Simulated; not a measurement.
# A strain series on YN (Fm-3m): biaxial in x and y, z held

YN (started from an entry of an open crystallographic database), relaxed with r2SCAN, then strained (biaxial in x and y, z held; changes of length per length, axes as in the cell below) with the atoms relaxed again within the symmetry that is left. It is cubic, Fm-3m (No. 225); conventional cell a = 4.896 Å, 14.67 Å³ an atom. Around Y lie 6 N at 2.45 Å; around N lie 6 Y at 2.45 Å. The values are computed, spin-unpolarised, and not measurements.

```yaml
crystal:
  lattice:
    - [0.00000, 2.44805, 2.44805]
    - [2.44805, 0.00000, 2.44805]
    - [2.44805, 2.44805, 0.00000]
  atoms:
    - { symbol: Y, position: [0.00000, 0.00000, 0.00000] }
    - { symbol: N, position: [0.50000, 0.50000, 0.50000] }
```

Gaps are the least over each mesh (r2SCAN 10×10×10, HSE06 6×6×6 when unstrained) and the special points, which keep their unstrained names; stress is the change from the unstrained cell, compression positive.

```csv
strain (%),"gap, r2SCAN (eV)","gap, HSE06 (eV)","edges, HSE06","in-plane stress, r2SCAN (GPa)","energy rise, r2SCAN (meV/atom)"
-2.64,0.417,0.938,Γ → X,+13.25,29.5
0.0,0.582,1.094,Γ → X,0.00,0.0
+2.49,0.548,1.084,Γ → X,-8.93,22.0
```

**Question.** Estimate the row for a strain of +2.91 %.

**Answer.**
```csv
strain (%),"gap, r2SCAN (eV)","gap, HSE06 (eV)","edges, HSE06","in-plane stress, r2SCAN (GPa)","energy rise, r2SCAN (meV/atom)"
+2.91,0.544,1.083,Γ → X,-10.16,29.6
```

Between zero and the nearest strains the slope of the HSE06 gap against strain is +0.059 eV per percent for negative and -0.004 for positive strain; it falls either way, as happens when edge states split or other valleys take over.

The meshes of the hybrids are coarse, so their gaps aren't converged to the digits shown.

Wall time of the runs with 2 atoms in the input: r2SCAN single point (4 runs), 1.5 to 2.9 s each; HSE06 single point (4 runs), 13 to 30 s each. They ran on 4 threads of various Arm Neoverse and Intel Xeon processors. Launch command: `dft run input.yaml --threads 4 --pin off --max-ram 5529MiB --backend cpu --events-out ev --progress --plain --runs-dir out`. This isn't a like-for-like benchmark. The hosts were shared with other jobs. The program was a development build.
